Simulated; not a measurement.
ZnFe (P4/mmm); spiral at 1 of the way from Γ to M.

```yaml
crystal:
  lattice:
    - [2.54160, 0.00000, 0.00000]
    - [0.00000, 2.54160, 0.00000]
    - [0.00000, 0.00000, 3.87015]
  atoms:
    - { symbol: Zn, position: [0.50000, 0.50000, 0.50000] }
    - { symbol: Fe, position: [0.00000, 0.00000, 0.00000] }
```

Geometry: a structure from the Materials Project; nothing is relaxed.

Settings: PBE, 12×12×7 k mesh, Fermi–Dirac smearing of 0.08 eV, spiral q = (0.5000, 0.5000, 0.0000). PAW means the program on its default frozen-core files. Site moments are integrated in spheres about the atoms. Start moments (μB): Fe2 2.4.

The self-consistent cycle went as follows.

```
iteration  Harris–Foulkes energy less the last (meV)  density residual (eV)  ∫|m| (μB)
        1                                   -919.900                6.2e+00     1.9648
        2                                  -1059.906                7.8e+00     2.3577
        3                                     -0.965                7.6e-02     2.2643
        4                                     17.016                2.0e-02     2.2861
        5                                     15.191                2.5e-03     2.2995
        6                                      9.226                1.6e-03     2.3048
        7                                      5.510                1.5e-04     2.3080
        8                                      3.145                6.4e-05     2.3092
        9                                      1.750                7.3e-05     2.3125
       10                                     -1.329                1.1e-02     2.3086
       11                                      0.144                1.5e-05     2.3173
       12                                      0.001                1.1e-05     2.3202
       13                                      0.002                1.5e-07     2.3212
       14                                      0.001                1.4e-07     2.3217
       15                                      0.000                1.5e-07     2.3222
       16                                      0.000                1.2e-08     2.3222
       17                                      0.000                3.9e-08     2.3222
```

Site moments (μB): Zn1 0.00, Fe2 2.17. Cell moment 1.85 μB in the turning frame.

The runs typed with the search for lower states off end where their start leads. None of this fixes the real material's magnetic order: only patterns that fit the cell were computed, at zero temperature, with a functional that can overstate moments.

Cost: the run behind this (2 atoms in its input) took 42 s on 2 threads of Arm Neoverse V2, with a peak memory of 0.57 GiB. Launch command: `dft run input.yaml --threads 2 --pin off --max-ram 5120MiB --backend cpu --events-out ev --progress --plain --runs-dir out`. The host was shared, so the time is rough. The program was a development build.
